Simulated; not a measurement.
# OsO2, single point

System: OsO2, a measured crystal structure (space group P4_2/mnm); the cell holds 6 atoms. Sizeable forces remain on the atoms, so the positions aren't those of the computed minimum. Source: COD entry 1538149; the sample's temperature and pressure aren't taken into account, and it need not be the stable phase.

The calculation used DFT, PBE, PAW, plane waves, scalar-relativistic.

The input:

```yaml
crystal:
  lattice:
    - [4.519, 0.0, 0.0]
    - [0.0, 4.519, 0.0]
    - [0.0, 0.0, 3.196]
  atoms:
    - { symbol: O, position: [0.313, 0.313, 0.0] }
    - { symbol: O, position: [0.187, 0.813, 0.5] }
    - { symbol: O, position: [0.687, 0.687, 0.0] }
    - { symbol: O, position: [0.813, 0.187, 0.5] }
    - { symbol: Os, position: [0.0, 0.0, 0.0] }
    - { symbol: Os, position: [0.5, 0.5, 0.5] }
hamiltonian:
  xc: pbe
  pseudopotentials: { kind: paw }
basis:
  ecutwfc: 420
kpoints:
  mp_grid: { grid: [5, 5, 7] }
scf:
  occupations: { method: fermi_dirac, width: 0.03 }
  lower_state_search: "off"
output:
  forces: true
  stress: true
magnetization:
  spin_polarized: true
```

Command:
```sh
dft run input.yaml --threads 2 --pin off --max-ram 5120MiB --backend cpu --events-out ev --progress --plain --runs-dir out
```

Output (shortened):

```
band count auto-derived: 38 (N_el = 56.0; filled up to band 28; 34 by the electrons, moments and atoms)
Pseudopotentials: kind: paw
Pseudopotential: O, paw, valence charge 6, recommended cutoff 420 eV (normal), O.paw
Pseudopotential: Os, paw, valence charge 16, recommended cutoff 420 eV (normal), Os.paw
Functional definition: PBE
Crystal: 6 atoms, lattice volume = 65.267 Å³
Basis set: ecut = 420 eV, 1275 PW (Γ), exchange–correlation on 64×64×48 points (8 copies of the dense FFT grid, shifted against one another)
Bands: 38, of which v1, the nominal top of the filled ones, is band 28 counted from 1 (27 counted from 0)
Symmetry: 16 space group operations
Space group: P42/mnm (ITA 136), of the structure as read, at distance tolerance 4.0e-5 Å
k-points: 24 of 175
Non-local potential: O, projectors of the file, l = 0: 2, l = 1: 2, l = 2: 1
Non-local potential: Os, projectors of the file, l = 0: 3, l = 1: 2, l = 2: 2, l = 3: 1
Initial density: superposition of atomic densities (chi_scale 0.1, normalization cell, long waves kept (reshape's long-wave potential 0.00 eV rms))
Initial wavefunctions: pseudopotential atomic-orbital guess
Functional: x = pbe(κ = 0.804, μ = 0.2195149727645171), c = pbe(β = 0.06672455060314922)
SCF iter   1: F=—  HF=-25034.525447 eV  |F-HF|=—  |Δ(HF+E_count)|=         —  Δρ=4.12e-2 (↑4.12e-2 ↓4.12e-2)  dr2=1.84e0  dr2_m=0.00e0  M=0.000 μB ∫|m|=0.000 μB  β_m=0.30  ethr=3.10e-3  ⟨swp⟩=6.1  Hψ=3276  notcnv=0  defer=2
preconditioner: auto → Kerker (q_TF=auto, 2.660 Å⁻¹)  [metal: Δε(μ)=0.083 eV  Ē_g=13.200 eV  σ=0.030 eV  W_gap=0.49  n_scr=18 (ndim 8)  ℏωp=29.1 eV  f_vac=0.000  D(μ)=2.18/eV (n_scr^D=18)]
spin=Collinear: Kerker preconditioning applied to the charge; magnetization (m = ρ↑ − ρ↓) channel mixes plain (no charge-response kernel on spin).
SCF iter   2: F=—  HF=-25031.831366 eV  |F-HF|=—  |Δ(HF+E_count)|=    2.69e0  Δρ=7.96e-2 (↑7.96e-2 ↓5.24e-2)  dr2=8.90e-1  dr2_m=2.23e0  M=4.039 μB ∫|m|=4.039 μB  ethr=3.10e-3  ⟨swp⟩=1.0  Hψ=1105  notcnv=0  defer=3
Mixer restart at iter 2: flushing history
SCF iter   3: F=—  HF=-25033.719070 eV  |F-HF|=—  |Δ(HF+E_count)|=         —  Δρ=5.25e-2 (↑3.20e-2 ↓5.25e-2)  dr2=7.94e-1  dr2_m=6.94e-1  M=1.621 μB ∫|m|=1.664 μB  β_m=0.30  ethr=1.59e-3  ⟨swp⟩=4.1  Hψ=4051  notcnv=0  defer=50
SCF iter   4: F=—  HF=-25033.877189 eV  |F-HF|=—  |Δ(HF+E_count)|=   1.58e-1  Δρ=4.06e-2 (↑2.57e-2 ↓4.06e-2)  dr2=4.73e-1  dr2_m=4.48e-1  M=1.414 μB ∫|m|=1.450 μB  β_m=0.63  ethr=1.42e-3  ⟨swp⟩=1.0  Hψ=2208  notcnv=0  defer=102
SCF iter   5: F=—  HF=-25034.227486 eV  |F-HF|=—  |Δ(HF+E_count)|=   3.50e-1  Δρ=1.02e-2 (↑1.02e-2 ↓8.86e-3)  dr2=4.05e-2  dr2_m=4.11e-2  M=0.399 μB ∫|m|=0.418 μB  β_m=0.82  ethr=8.45e-4  ⟨swp⟩=2.0  Hψ=2951  notcnv=0  defer=115
SCF iter   6: F=—  HF=-25034.260719 eV  |F-HF|=—  |Δ(HF+E_count)|=   3.32e-2  Δρ=2.93e-3 (↑2.84e-3 ↓2.93e-3)  dr2=1.27e-2  dr2_m=1.32e-3  M=0.142 μB ∫|m|=0.147 μB  β_m=0.85  ethr=7.24e-5  ⟨swp⟩=2.0  Hψ=3560  notcnv=0  defer=154
SCF iter   7: F=—  HF=-25034.262500 eV  |F-HF|=—  |Δ(HF+E_count)|=   1.78e-3  Δρ=1.72e-3 (↑1.72e-3 ↓9.65e-4)  dr2=1.34e-3  dr2_m=2.42e-4  M=0.008 μB ∫|m|=0.020 μB  β_m=0.90  ethr=2.27e-5  ⟨swp⟩=2.1  Hψ=2942  notcnv=0  defer=154
Mixer restart at iter 7: flushing history
SCF iter   8: F=—  HF=-25034.262768 eV  |F-HF|=—  |Δ(HF+E_count)|=         —  Δρ=3.04e-4 (↑3.04e-4 ↓3.04e-4)  dr2=2.96e-4  dr2_m=0.00e0  M=0.000 μB ∫|m|=0.000 μB  β_m=0.90  ethr=2.39e-6  ⟨swp⟩=4.0  Hψ=1860  notcnv=0  defer=77
SCF iter   9: F=—  HF=-25034.262850 eV  |F-HF|=—  |Δ(HF+E_count)|=   8.21e-5  Δρ=2.20e-4 (↑2.20e-4 ↓2.20e-4)  dr2=1.27e-4  dr2_m=0.00e0  M=0.000 μB ∫|m|=0.000 μB  β_m=0.93  ethr=5.29e-7  ⟨swp⟩=2.0  Hψ=1583  notcnv=0  defer=77
SCF iter  10: F=—  HF=-25034.262879 eV  |F-HF|=—  |Δ(HF+E_count)|=   2.87e-5  Δρ=1.65e-4 (↑1.65e-4 ↓1.65e-4)  dr2=7.89e-5  dr2_m=0.00e0  M=0.000 μB ∫|m|=0.000 μB  β_m=0.86  ethr=2.27e-7  ⟨swp⟩=2.0  Hψ=1293  notcnv=0  defer=77
SCF iter  11: F=—  HF=-25034.262878 eV  |F-HF|=—  |Δ(HF+E_count)|=   7.65e-7  Δρ=2.10e-5 (↑2.10e-5 ↓2.10e-5)  dr2=1.46e-6  dr2_m=0.00e0  M=0.000 μB ∫|m|=0.000 μB  β_m=0.89  ethr=1.41e-7  ⟨swp⟩=2.0  Hψ=1203  notcnv=0  defer=77
SCF iter  12: F=-25034.262879 eV  HF=-25034.262879 eV  |F-HF|=2.00e-8  |Δ(HF+E_count)|=   9.54e-7  Δρ=5.04e-6 (↑5.04e-6 ↓5.04e-6)  dr2=4.99e-8  dr2_m=0.00e0  M=0.000 μB ∫|m|=0.000 μB  ethr=1.79e-10  ⟨swp⟩=2.6  Hψ=3044  notcnv=0
SCF 1 converged in 12 iterations: F = -25034.262879 eV  dr2 = 4.99e-8
  greatest PAW one-centre occupation: 1.000 electrons in one spin orbital (limit 2), on the Os atom at site 4 (counted from 0), in its partial waves of l = 0
this state was not tested for a lower state beside it, because too few of the mixer's solves of this state at the end of the SCF gave a reading for the test (the SCF was short, the solves that were read can be of a state that the SCF has left, the mixer's history had been emptied shortly before, the bands' solves  [...]
SCF converged after 12 iterations
Magnetization: 0.0000 μB (28.0000 up, 28.0000 down)
Absolute magnetization: 0.0000 μB (∫|ρ↑−ρ↓|)
Spin contamination: 0.0000 ħ² per cell (⟨S²⟩ above its minimum at these occupations)
Per-site moments (μB) at R_I (Å): [(0.0, 0.8231), (0.0, 0.8231), (0.0, 0.8231), (0.0, 0.8231), (0.0, 0.8231), (0.0, 0.8231)]
Free energy (F): -25034.262879 eV
Harris-Foulkes:  -25034.262879 eV  (|F-HF|=2.00e-8)
Internal energy: -25034.248706 eV  (E = F + TS)
E sigma→0 (E₀):  -25034.255793 eV
Entropy (-TS):   -0.014173 eV (-2.362 meV/atom)
Fermi energy:    14.088378 eV
--- Per-component energies (eV) ---
  E_band       = -418.069871
  E_kinetic    = 1821.647713
  E_local      = -3820.595665  (includes V_loc(G=0)·N_el)
  E_nonlocal   = 189.068870
  E_hartree    = 1444.809284
  E_xc         = -822.504860
  E_vxc        = -936.773356  (∫ρ·V_xc dr)
  E_paw        = -18655.605177  (= ΣΔE_a)
  E_vpaw       = -561.037980  (= ΣTr[D̂ρ^β])
  E_aug_tail   = 0.009785  (compensation charges beyond the density's cutoff)
  E_ewald      = -5191.078656
  E_smearing   = -0.014173  (= −TS)
  E_closure    = 0.000000  (closes the sum)
  Σ components = -25034.262879   (vs F -25034.262879, Δ=0.00e0)
--- Forces (eV/Å), atoms counted from 1 ---
  atom   1  O     -0.57485412    -0.57485412     0.00000000
  atom   2  O      0.57485412    -0.57485412     0.00000000
  atom   3  O      0.57485412     0.57485412     0.00000000
  atom   4  O     -0.57485412     0.57485412     0.00000000
  atom   5  Os     0.00000000    -0.00000000     0.00000000
  atom   6  Os     0.00000000     0.00000000     0.00000000
  max |Σ_I F_I| component: 1.11e-16 eV/Å
--- Stress (GPa, compression-positive) ---
       -1.366758       0.000000       0.000000
        0.000000      -1.366758       0.000000
        0.000000       0.000000       4.765840
  P = ⅓ Tr σ = 0.6774 GPa (6.774 kbar)
```

The run took 2.9 s on 2 threads of Arm Neoverse V2, on a shared host, peak memory 0.37 GiB.
